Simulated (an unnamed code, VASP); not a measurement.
# PtS2 in VASP and in the unnamed code

```xyz
3
Lattice="3.5432 0.0000 0.0000 -1.7716 3.0685 0.0000 0.0000 0.0000 5.0388" Properties=species:S:1:pos:R:3 pbc="T T T"
Pt    0.0000    0.0000    0.0000
S     1.7716    1.0228    3.8950
S     0.0000    2.0457    1.1438
```

Alike in both runs: task relaxation of cell and atoms; functional PBE; k mesh 9 × 9 × 5; occupations fermi-dirac, width 0.05 eV; no spin polarisation.

|  | VASP | unnamed code |
| --- | --- | --- |
| version | VASP 6.6.1 | unnamed code |
| potentials or method | VASP PAW PBE potentials, release 64 (Pt, S) | unnamed-code PAW |
| plane-wave cutoff (eV) | 600 | 420 |
| valence electrons in the cell | 22 | 30 |

VASP gave:

| Item | Value |
| --- | --- |
| gap on the k mesh at the Fermi level, each at its own relaxed structure (eV) | 1.46 |
| relaxed volume (Å³/atom) | 22.74 |
| relaxed cell length with the largest relative difference (Å) | 6.158 |
| energy change over the relaxation (meV/atom) | -63 |

Question: Which values does the unnamed code return?

Answer: gap on the k mesh at the Fermi level, each at its own relaxed structure (eV): 1.57; relaxed volume (Å³/atom): 23.99; relaxed cell length with the largest relative difference (Å): 6.496; energy change over the relaxation (meV/atom): -67.

One of these differences is far larger than is usual between the two programs; its cause wasn't traced. The two sets of potentials don't hold the same shells in valence.

Caveats: the volume moved by over 15 %; spin-orbit coupling is left out, which moves the levels of the heavy elements; this functional lacks dispersion, which binds the layers, so the pressure and a relaxed spacing across them are unreliable, and here the layers came unbound; an odd mesh through Γ misses points on the zone boundary, where band edges often lie (VASP); the volume moved by +25 % from the deposited cell, more than functionals usually miss (VASP); odd divisions of the mesh miss points on the zone boundary, where band edges often lie, so the gap on the mesh can be too wide (unnamed code); the plane-wave basis is chosen anew once the cell has moved, so the energies of steps on either side of that aren't comparable (unnamed code). Zero-point motion and thermal expansion aren't in these numbers.

Cost of the runs:

|  | VASP | unnamed code |
| --- | --- | --- |
| wall time | not given | 37 s |
| run on | 1 core | 2 threads |
| processor | Intel Xeon 6975P-C (Granite Rapids) | Arm Neoverse V1 |
| launch command | `mpirun -np 1 vasp_std > vasp.out` | `dft run input.yaml --threads 2 --pin off --max-ram 5632MiB --backend cpu --events-out ev --progress --plain --runs-dir out` |

Each run was timed once on a host shared with other jobs, which can slow it. The unnamed code's time covers its whole relaxation, of 18 steps. The unnamed code was a development build.
